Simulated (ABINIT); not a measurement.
Crystal: SrC2.

```
Sr C
1.0
    -2.05715    2.05715    3.38300
     2.05715   -2.05715    3.38300
     2.05715    2.05715   -3.38300
Sr C
1 2
Direct
  0.00000 0.00000 0.00000
  0.58800 0.58800 0.00000
  0.41200 0.41200 0.00000
```

Base run:

* Program: ABINIT 10.8.3 (patched build)
* Functional: PBEsol
* Potentials or basis: PseudoDojo NC SR PBEsol v0.4.1 standard
* Cutoff: 1116 eV
* k mesh: 9 × 9 × 9
* Occupations: fermi-dirac, width 0.05 eV
* Spin: no spin polarisation

Its results: band gap on the k mesh 1.84 eV, indirect (least direct gap 2.61 eV); pressure 5.2 GPa; largest force 6.851 eV/Å.

Problem. The run is repeated on the same cell with these changes: functional from PBEsol to LDA; potentials or basis from PseudoDojo NC SR PBEsol v0.4.1 standard to JTH PAW LDA v2.0; cutoff from 1116 eV to 517 eV. What comes out?

Solution. Band gap on the k mesh 1.81 eV, indirect (least direct gap 2.58 eV); pressure 2.7 GPa; largest force 6.207 eV/Å.

Caveats: forces of over 1 eV/Å show positions far from the minimum, so gaps and moduli don't describe the material at rest; an odd mesh through Γ misses points on the zone boundary, where band edges often lie (some runs); the atomic spheres overlap (some runs).

Not every run made on this cell is shown here.

Wall times with 3 atoms in the input: LDA band structure, 23 s on 4 MPI ranks of Arm Neoverse V2; PBEsol single point, 33 s on 4 MPI ranks of Intel Xeon 6975P-C (Granite Rapids). Launch command: `mpirun --bind-to none -np 4 abinit run.abi > log 2>&1`. This isn't a like-for-like benchmark. The hosts were shared, so the times are rough.
